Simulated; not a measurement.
InRh: relaxation of cell and atoms with PBEsol

Crystal: InRh.

```
In Rh
1.0
     3.19600    0.00000    0.00000
     0.00000    3.19600    0.00000
     0.00000    0.00000    3.19600
In Rh
1 1
Cartesian
  1.5980 1.5980 1.5980
  0.0000 0.0000 0.0000
```

| Quantity | Value |
| --- | --- |
| Program | unnamed code |
| Task | relaxation of cell and atoms |
| Functional | PBEsol |
| Potentials or basis | built-in PAW |
| Cutoff | 420 eV (not typed: the program's choice for these potentials) |
| k mesh | 8 × 8 × 8 |
| Occupations | fermi-dirac, width 0.05 eV |
| Spin | no spin polarisation |

```json
{
 "Relaxed volume": "16.22 Å³/atom",
 "Relaxed cell": "a = 3.189 Å, b = 3.189 Å, c = 3.189 Å, α = 90.00°, β = 90.00°, γ = 90.00°",
 "Space group after relaxing (to 0.05 Å)": "Pm-3m (No. 221)",
 "Energy gained by relaxing": "0.4 meV/atom",
 "Ionic steps": "3",
 "Pressure after relaxing": "0.0 GPa",
 "Band gap on the k mesh": "none (metal or under the smearing width)"
}
```

Step by step:
```csv
step,energy change (eV),largest force (eV/Å),volume (Å³)
1,0.0000,0.0000,32.65
2,-0.0009,0.0000,32.43
3,-0.0008,0.0000,32.43
```

Final structure:
```xyz
2
Lattice="3.1890 0.0000 0.0000 0.0000 3.1890 0.0000 0.0000 0.0000 3.1890" Properties=species:S:1:pos:R:3 pbc="T T T"
In    1.5945    1.5945    1.5945
Rh    0.0000    0.0000    0.0000
```

Levels at points of the mesh, in eV from the Fermi level:
```csv
k point,band 12,band 13,band 14,band 15,band 16,band 17,band 18,band 19
"(0.00, 0.00, 0.00)",-3.44,-1.25,-1.25,-1.25,4.55,4.55,4.55,11.02
"(0.00, 0.00, -0.50)",-3.46,-2.67,-2.67,-1.37,0.03,10.13,10.81,10.81
"(0.00, -0.50, -0.50)",-2.41,-2.41,-1.82,-1.82,-0.54,2.96,3.63,9.99
"(-0.50, -0.50, -0.50)",-4.86,-0.48,-0.48,0.26,4.27,4.27,4.27,5.70
```

It took 4 s on 2 threads of Intel(R) Xeon(R) Platinum 8259CL CPU @ 2.50GHz (Skylake/Cascade Lake), on a shared host, peak memory 0.39 GiB.

Caveat: the plane-wave basis is chosen anew once the cell has moved, so the energies of steps on either side of that aren't comparable; the PAW data sets come from PBE, with cores solved anew for the run's functional, which leaves a small shift of forces and pressure.
